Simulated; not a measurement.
The system is HfW2.

```xyz
6
Lattice="0.0000 3.7955 3.7955 3.7955 0.0000 3.7955 3.7955 3.7955 0.0000" Properties=species:S:1:pos:R:3 pbc="T T T"
W     2.8466    0.9489    2.8466
W     2.8466    2.8466    0.9489
W     0.9489    2.8466    2.8466
W     0.9489    0.9489    0.9489
Hf    5.6932    5.6932    5.6932
Hf    3.7955    3.7955    3.7955
```

| Quantity | Value |
| --- | --- |
| Program | unnamed code |
| Task | single point |
| Functional | PBE |
| Potentials or basis | built-in PAW |
| Cutoff | 420 eV (not typed: the program's choice for these potentials) |
| k mesh | 6 × 6 × 6 |
| Occupations | fermi-dirac, width 0.05 eV |
| Spin | no spin polarisation |

On this cell: pressure 2.3 GPa; largest force zero by symmetry; band gap on the k mesh none (metal or under the smearing width).

The same run follows on a disturbed copy (atoms moved at random, drawn with an rms of 0.05 Å):

```
W Hf
1.0
     0.00000    3.79550    3.79550
     3.79550    0.00000    3.79550
     3.79550    3.79550    0.00000
W Hf
4 2
Direct
  0.12171 0.62775 0.12509
  0.11756 0.11900 0.63559
  0.62792 0.12145 0.13292
  0.13061 0.12191 0.11726
  0.74114 0.75345 0.75933
  0.49906 0.50798 0.50480
```

Task: What does the disturbed cell give?

Result: The energy (extrapolated to zero smearing) moves by +18.6 meV/atom; pressure 2.8 GPa; largest force 1.461 eV/Å; band gap on the k mesh none (metal or under the smearing width).

Forces in eV/Å, atoms in the order of the input:
```
W   -0.354  0.863 -0.641
W   -0.548 -0.732  1.139
W    0.454 -0.763 -0.403
W    1.246  0.629  0.095
Hf  -0.405  0.093  0.220
Hf  -0.393 -0.090 -0.409
```

Time and hardware: of two timed runs behind this (PBE single point; inputs of 6 atoms), the shorter took 3.8 s of wall time and the longer 36 s, on 2 threads of Arm Neoverse V1. Launch command: `dft run input.yaml --threads 2 --pin off --max-ram 5120MiB --backend cpu --events-out ev --progress --plain --runs-dir out`. The hosts were shared with other jobs. The program was a development build.
